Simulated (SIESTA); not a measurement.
Crystal: Fe2O3 (Hematite).

```
Fe O
1.0
     2.51900    1.45435    4.59067
    -2.51900    1.45435    4.59067
     0.00000   -2.90869    4.59067
Fe O
4 6
Cartesian
  0.0000 0.0000 4.8932
  0.0000 0.0000 1.9928
  0.0000 0.0000 8.8788
  0.0000 0.0000 11.7792
  0.7706 -1.5740 8.0337
  -1.7484 0.1197 8.0337
  0.9779 1.4543 8.0337
  -0.7706 1.5740 5.7383
  1.7484 -0.1197 5.7383
  -0.9779 -1.4543 5.7383
```

Base run:

* Program: SIESTA 5.4.2
* Functional: PBE
* Potentials or basis: PseudoDojo 0.4 standard (PBE files)
* Basis: TZP (energy shift 0.002 Ry)
* Grid cutoff: 800 Ry
* Energy shift: 0.002 Ry
* k mesh: 5 × 5 × 5
* Occupations: fermi-dirac, width 0.05 eV
* Spin: collinear spin, ferromagnetic start
* Starting moments: [3.0, 3.0, 3.0, 3.0, 0.0, 0.0, 0.0, 0.0, 0.0, 0.0] μB

Its results: band gap on the k mesh none (metal or under the smearing width); pressure 0.8 GPa; net moment 15.60 μB per cell; site moments Fe +3.55; O +0.23 μB; largest force 0.670 eV/Å.

The run is repeated on the same cell with these changes: potentials or basis from PseudoDojo 0.4 standard (PBE files) to SG15 1.2 (PBE files) or PseudoDojo by element; basis from TZP (energy shift 0.002 Ry) to DZP (energy shift 0.002 Ry). What comes out?

Band gap on the k mesh none (metal or under the smearing width); pressure 0.2 GPa; net moment 14.75 μB per cell; site moments Fe +3.34; O +0.23 μB; largest force 0.658 eV/Å.

Caveats: semicore shells carry a single zeta, which can move pressures by several GPa and volumes by a few percent; the basis of atomic orbitals isn't converged, which shifts pressures, moduli and gaps; semilocal functionals often make such compounds metallic where correlation or magnetic order opens a gap, which also shifts bond lengths; only a ferromagnetic start was run, and an antiferromagnetic order may lie lower in energy.

Run times: of two timed runs behind this (PBE band structure; inputs of 10 atoms), the shorter needed 4.7 min of wall time and the longer 10 min, on one thread of Arm Neoverse V1 or Intel Xeon Platinum 8488C (Sapphire Rapids). The hosts were shared, so the times are rough.
